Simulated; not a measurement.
Set up this calculation, as the native input.

| Item | Value |
| --- | --- |
| Task | relaxation of cell and atoms |
| Functional | PBEsol |
| Dispersion | D3(BJ)-ATM |
| Potentials or basis | built-in PAW |
| Cutoff | 420 eV (not typed: the program's choice for these potentials) |
| k mesh | 8 × 8 × 3 |
| Occupations | fermi-dirac, width 0.05 eV |
| Spin | no spin polarisation |

The system is TiAs.

```xyz
8
Lattice="3.6500 0.0000 0.0000 -1.8250 3.1610 0.0000 0.0000 0.0000 12.3000" Properties=species:S:1:pos:R:3 pbc="T T T"
As    1.8250    1.0537    3.0750
As    0.0000    2.1073    9.2250
As    0.0000    0.0000    6.1500
As    0.0000    0.0000    0.0000
Ti    1.8250    1.0537   10.7625
Ti    0.0000    2.1073    4.6125
Ti    1.8250    1.0537    7.6875
Ti    0.0000    2.1073    1.5375
```

These files were run (other wordings do the same):

input.yaml

```yaml
crystal:
  lattice:
    - [3.65, 0.0, 0.0]
    - [-1.825, 3.1609927238, 0.0]
    - [0.0, 0.0, 12.3]
  atoms:
    - { symbol: As, position: [0.6666666667, 0.3333333333, 0.25] }
    - { symbol: As, position: [0.3333333333, 0.6666666667, 0.75] }
    - { symbol: As, position: [0.0, 0.0, 0.5] }
    - { symbol: As, position: [0.0, 0.0, 0.0] }
    - { symbol: Ti, position: [0.6666666667, 0.3333333333, 0.875] }
    - { symbol: Ti, position: [0.3333333333, 0.6666666667, 0.375] }
    - { symbol: Ti, position: [0.6666666667, 0.3333333333, 0.625] }
    - { symbol: Ti, position: [0.3333333333, 0.6666666667, 0.125] }
hamiltonian:
  xc: pbesol
  pseudopotentials: { kind: paw }
  dispersion: d3bjatm
kpoints:
  mp_grid: { grid: [8, 8, 3] }
scf:
  occupations: { method: fermi_dirac, width: 0.05 }
output:
  forces: true
  stress: true
  eigenvalues: true
relax:
  f_tol: 0.01
  max_steps: 40
  cell: { stress_tol: 0.05 }
```

Potentials or basis: built-in PAW.

The run is started by

```bash
$ dft run input.yaml --threads 4 --pin off --max-ram 11264MiB --backend cpu --events-out ev --progress --plain --runs-dir out
```

It gave:

The relaxed volume is 16.22 Å³/atom. The relaxed cell is a = 3.553 Å, b = 3.553 Å, c = 11.868 Å, α = 90.00°, β = 90.00°, γ = 120.00° and the space group after relaxing (to 0.05 Å) is P6_3/mmc (No. 194). The energy gained by relaxing is 78.5 meV/atom. The ionic steps are 5. The pressure after relaxing is 0.0 GPa. The band gap on the k mesh is none (metal or under the smearing width).

Caveat: the plane-wave basis is chosen anew once the cell has moved, so the energies of steps on either side of that aren't comparable; pairwise dispersion overbinds metals, which lowers pressure and volume; the PAW data sets come from PBE, with cores solved anew for the run's functional, which leaves a small shift of forces and pressure.

Run time: 16 s on 4 threads of Arm Neoverse V2 (shared host), peak memory 0.64 GiB.
